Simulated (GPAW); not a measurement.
# InGaAs2 (R3m) in GPAW: reference runs

How does InGaAs2 come out in PBEsol? The cell is run as given.

Everything below comes from runs of GPAW 26.7.0. Logs are shortened: lines on timing, memory, paths and dates and some standing lists are left out, and cuts for length are marked. The log counts tension as positive stress, the text compression.

**1. The structure**

The structure is trigonal, space group R3m (No. 160). Conventional cell: a = 4.229 Å, b = 4.229 Å, c = 20.702 Å, α = 90.00°, β = 90.00°, γ = 120.00°. In (site symmetry 3m) has 4 As at 2.62 to 2.68 Å as nearest neighbours. Around As (site symmetry 3m) lie 3 Ga at 2.56 Å and 1 In at 2.68 Å. Around As (site symmetry 3m) lie 1 Ga at 2.48 Å and 3 In at 2.62 Å. Around Ga (site symmetry 3m) lie 4 As at 2.48 to 2.56 Å.

The cell comes from a database or a generator and needn't be the stable form of this composition.

**2. Single point, PBEsol**

Contents of run.py:

```python
from ase import Atoms
from ase.dft.bandgap import bandgap
from ase.io import write
from ase.units import Bohr, GPa
from gpaw import GPAW, PW, setup_paths
from gpaw.elf import elf_from_dft_calculation

setup_paths.insert(0, '.')

atoms = Atoms(['In', 'As', 'As', 'Ga'],
              cell=[[2.1144150349, 1.2207580896, 6.9005105933],
                    [-2.1144150349, 1.2207580896, 6.9005105933],
                    [0.0, -2.4415161791, 6.9005105933]],
              scaled_positions=[[0.624858, 0.624858, 0.624858],
                                [0.495604, 0.495604, 0.495604],
                                [0.00475, 0.00475, 0.00475],
                                [0.124789, 0.124789, 0.124789]],
              pbc=True)

calc = GPAW(mode=PW(600),
            xc='PBEsol',
            kpts={'size': (7, 7, 7), 'gamma': True},
            occupations={'name': 'fermi-dirac', 'width': 0.05},
            nbands=25,
            convergence={'density': 1e-05, 'energy': 1e-05},
            maxiter=150,
            txt='gpaw.txt')
atoms.calc = calc
energy = atoms.get_potential_energy()
forces = atoms.get_forces()
stress = atoms.get_stress()
calc.write('gs.gpw')
write('result.traj', atoms)
print(f'Energy: {energy:.6f} eV')
print('Forces (eV/A):')
print(forces.round(4))
print('Stress (GPa):', (stress / GPa).round(3))
print('Fermi level:', round(calc.get_fermi_level(), 4), 'eV')
print(f'Gap: {bandgap(calc)[0]:.4f} eV, direct: {bandgap(calc, direct=True)[0]:.4f} eV')

# fields on the real-space grid
write('density.cube', atoms, data=calc.get_pseudo_density() * Bohr**3)
write('potential.cube', atoms, data=calc.get_electrostatic_potential())
write('elf.cube', atoms, data=elf_from_dft_calculation(calc).data)
```

Potentials or basis: PAW data sets generated in the run's folder for this functional, pw.

The run is started by

```bash
gpaw-setup -f PBEsol As Ga In
OMP_NUM_THREADS=1 python run.py
```

gpaw.txt:

```text
__  _  _
 | _ |_)|_||  |
 |__||  | ||/\| - 26.7.0

Input parameters:
  mode=PW(ecut=600.0),
  convergence={'density': 1e-05, 'energy': 1e-05},
  kpts=MonkhorstPack(size=(7, 7, 7), gamma=True),
  maxiter=150,
  nbands=25,
  occupations=Occupations(name='fermi-dirac', width=0.05),
  xc=XC(name='PBEsol')

Diagonalizing LCAO Hamiltonian
Converting LCAO to pw mode

       In

       As

       Ga

       As

Atoms  # Å, Bohr magnetons
|   | symbol |         x |        y |         z |    initial magnetic moments |
|---|--------|-----------|----------|-----------|-----------------------------|
| 0 |     In |  0.000000 | 0.000000 | 12.935518 | ( 0.0000,  0.0000,  0.0000) |
| 1 |     As | -0.000000 | 0.000000 | 10.259762 | ( 0.0000,  0.0000,  0.0000) |
| 2 |     As |  0.000000 | 0.000000 |  0.098332 | ( 0.0000,  0.0000,  0.0000) |
| 3 |     Ga |  0.000000 | 0.000000 |  2.583323 | ( 0.0000,  0.0000,  0.0000) |

Unit cell  # Å
| periodic |         x |         y |        z |  lengths |    angles |
|----------|-----------|-----------|----------|----------|-----------|
|      yes |  2.114415 |  1.220758 | 6.900511 | 7.319703 | 33.580184 |
|      yes | -2.114415 |  1.220758 | 6.900511 | 7.319703 | 33.580184 |
|      yes |  0.000000 | -2.441516 | 6.900511 | 7.319703 | 33.580184 |

Number of symmetries: 6
Symmetry operations  # r_c * U_cc + t_c -> r_c
|   | kind |            matrix            |
|---|------|------------------------------|
| 0 |  E   |  1, 0, 0,  0, 1, 0,  0, 0, 1 |
| 1 |  σ   |  1, 0, 0,  0, 0, 1,  0, 1, 0 |
| 2 |  σ   |  0, 1, 0,  1, 0, 0,  0, 0, 1 |
| 3 |  C3  |  0, 1, 0,  0, 0, 1,  1, 0, 0 |
| 4 |  C3  |  0, 0, 1,  1, 0, 0,  0, 1, 0 |
| 5 |  σ   |  0, 0, 1,  0, 1, 0,  1, 0, 0 |

BZ-sampling:
  Number of BZ points: 343
  Number of IBZ points: 44

  Monkhorst-Pack size: [7, 7, 7]
  Monkhorst-Pack shift: [0, 0, 0]

K-points  # in reciprocal-cell coordinates
|     |                                coordinates |     weight |
|-----|--------------------------------------------|------------|
|   0 | (  0.00000000,   0.00000000,   0.00000000) | 0.00291545 |
|   1 | (  0.14285714,   0.00000000,  -0.14285714) | 0.01749271 |
|   2 | (  0.14285714,   0.00000000,   0.00000000) | 0.01749271 |
|   3 | (  0.14285714,   0.14285714,  -0.14285714) | 0.01749271 |
|   4 | (  0.14285714,   0.14285714,   0.00000000) | 0.01749271 |
|   5 | (  0.14285714,   0.14285714,   0.14285714) | 0.00583090 |
|   6 | (  0.28571429,  -0.14285714,  -0.14285714) | 0.01749271 |
|   7 | (  0.28571429,   0.00000000,  -0.28571429) | 0.01749271 |
|   8 | (  0.28571429,   0.00000000,  -0.14285714) | 0.03498542 |
|   9 | (  0.28571429,   0.00000000,   0.00000000) | 0.01749271 |
| ... |                                            |            |
|  43 | (  0.42857143,   0.42857143,   0.42857143) | 0.00583090 |

Plane wave coefficients: 3601
Cutoff: 600.0 eV

Spin-components: 1 (collinear spins)
Bands:           25
Projectors:      21
Spin-degeneracy: 2
Datatype:        complex128

Parallelization:
  kpt:    1
  domain: 1
  band:   1

Density:
  Valence electrons: 26.0
  Components: 1
  Grid points: [42 42 42]
  Charge: 0.0  # |e|

Potential:
  Grid points: [42 42 42]

species:
  In:
    name:    Indium
    Z:       49.0
    valence: 13
    core:    36
    charge:  0.0  # [|e|]
    compensation charges:
      type: gauss
      rc: 0.36  # [Å]
      lmax: 2
    cutoffs:
      filter: 2.09  # [Å]
      core: 2.48  # [Å]
    projectors
    | kind |    occ | energy [eV] | rcut [Å] |
    |------|--------|-------------|----------|
    |   5s |  2.000 |      -8.248 |    1.185 |
    |   5p |  1.000 |      -2.521 |    1.244 |
    |   4d | 10.000 |     -18.596 |    1.148 |
    |    s |        |      18.964 |    1.185 |
    |    p |        |      24.691 |    1.244 |
    |    d |        |       8.615 |    1.148 |

    Using partial waves for In as LCAO basis

  As:
    name:    Arsenic
    Z:       33.0
    valence: 5
    core:    28
    charge:  0.0  # [|e|]
    compensation charges:
      type: gauss
      rc: 0.33  # [Å]
      lmax: 2
    cutoffs:
      filter: 1.87  # [Å]
      core: 2.96  # [Å]
    projectors
    | kind |    occ | energy [eV] | rcut [Å] |
    |------|--------|-------------|----------|
    |   4s |  2.000 |     -14.495 |    1.058 |
    |   4p |  3.000 |      -5.197 |    1.058 |
    |    s |        |      12.716 |    1.058 |
    |    p |        |      22.014 |    1.058 |
    |    d |        |       0.000 |    1.058 |

    Using partial waves for As as LCAO basis

  Ga:
    name:    Gallium
    Z:       31.0
    valence: 3
    core:    28
    charge:  0.0  # [|e|]
    compensation charges:
      type: gauss
      rc: 0.37  # [Å]
      lmax: 2
    cutoffs:
      filter: 2.06  # [Å]
      core: 4.17  # [Å]
    projectors
    | kind |    occ | energy [eV] | rcut [Å] |
    |------|--------|-------------|----------|
    |   4s |  2.000 |      -8.959 |    1.164 |
    |   4p |  1.000 |      -2.572 |    1.164 |
    |    s |        |      18.252 |    1.164 |
    |    p |        |      24.640 |    1.164 |
    |    d |        |       0.000 |    1.164 |

    Using partial waves for Ga as LCAO basis

Reference energy: -335665.930775  # eV

eigensolver:
  PPCG
  Converge bands: occupied
  niter=2

density mixing:
  MSR1-Mixer
  Pratt-step length: 0.05
  Maximum mixing coefficient: 0.75
  Old densities: 10
  SVD Regularization: 0.005
  Good broyden scale: 1.0
  Trust region scale: 1.0
  Backstep threshold: 4.0
  History deletion threshold: 6.0
  Fourier metric: weight=20.0, sigma=0.015

occupation numbers:
  Fermi-Dirac:
    width: 0.0500  # eV

poisson solver:
  ecut: 4800.0  # eV

xc functional:
  name: PBEsol with 2 nearest neighbor stencil

convergence criteria:
[... 6 lines left out ...]
|iter     | |      energy | eigst |  dens |
|---------|-|-------------|-------|-------|
|iter:   1| |  -17.954435 | -0.42 |       |
|iter:   2| |  -17.891858 | -2.42 | -1.09 |
|iter:   3| |  -17.643870 | -2.04 | -1.13 |
|iter:   4| |  -17.640864 | -3.09 | -1.70 |
|iter:   5| |  -17.635968 | -3.61 | -2.14 |
|iter:   6| |  -17.635638 | -4.68 | -2.50 |
|iter:   7| |  -17.635656 | -6.00 | -3.17 |
|iter:   8| |  -17.635658c| -7.11 | -3.78 |
|iter:   9| |  -17.635658c| -8.05c| -4.30 |
|iter:  10| |  -17.635658c| -8.37c| -4.94 |
|iter:  11| |  -17.635658c| -8.93c| -5.57c|

Converged in 11 steps
Energy contributions relative to reference atoms: (reference = -335665.930775)

Energy contributions:
  Kinetic:          34.223494
  Coulomb:         -32.078017
  Zero:              0.143791
  External:          0.000000
  Xc:              -19.924445
  Entropy:          -0.000963
  Spinorbit:         0.000000
  ----------------------------
  Free energy:     -17.636139
  Extrapolated:    -17.635658

dipole moment: (-0.000000, -0.000000, -89.377593)  # |e|*Ang

Fermi level: 4.242
Eigenvalues  # (at kpt = [0.000, 0.000, 0.000])
| band index |      eig [eV] | occ [0-2] |
|------------|---------------|-----------|
|          0 |       -10.031 |     2.000 |
|        ... |               |           |
|          6 |        -6.329 |     2.000 |
|          7 |        -1.804 |     2.000 |
|          8 |         3.081 |     2.000 |
|          9 |         3.081 |     2.000 |
|         10 |         3.593 |     2.000 |
|         11 |         4.080 |     1.925 |
[... 8 lines left out ...]
|         20 |        11.117 |     0.000 |
|         21 |        11.323 |     0.000 |
|        ... |               |           |
|         24 |        13.851 |     0.000 |

No gap
No difference between direct/indirect transitions

Forces  # eV/Ang
|       x |        y |        z |
|---------|----------|----------|
| 0.00000 | -0.00000 | -0.02160 |  # In   0
| 0.00000 |  0.00000 |  0.04044 |  # As   1
| 0.00000 | -0.00000 | -0.05510 |  # As   2
| 0.00000 |  0.00000 |  0.03628 |  # Ga   3

Stress tensor  # eV/Ang^3
|         x |         y |         z |
|-----------|-----------|-----------|
|  0.016217 |  0.000000 | -0.000000 |
|  0.000000 |  0.016217 | -0.000000 |
| -0.000000 | -0.000000 |  0.015081 |

# Writing to gs.gpw (mode='')
```

Wall time 2.5 min (1 thread of Arm Neoverse V2, shared host); peak memory 0.33 GiB.

Results:

* Free energy: -17.6361 eV
* Pressure: -2.5 GPa
* Largest force: 0.055 eV/Å
* Band gap on the k mesh: none (metal or under the smearing width)

Forces on the atoms (eV/Å):
```
In   0.000  0.000 -0.022
As   0.000  0.000  0.040
As   0.000  0.000 -0.055
Ga   0.000  0.000  0.036
```

Caveat: the program warned that so skewed a cell can give wrong results.
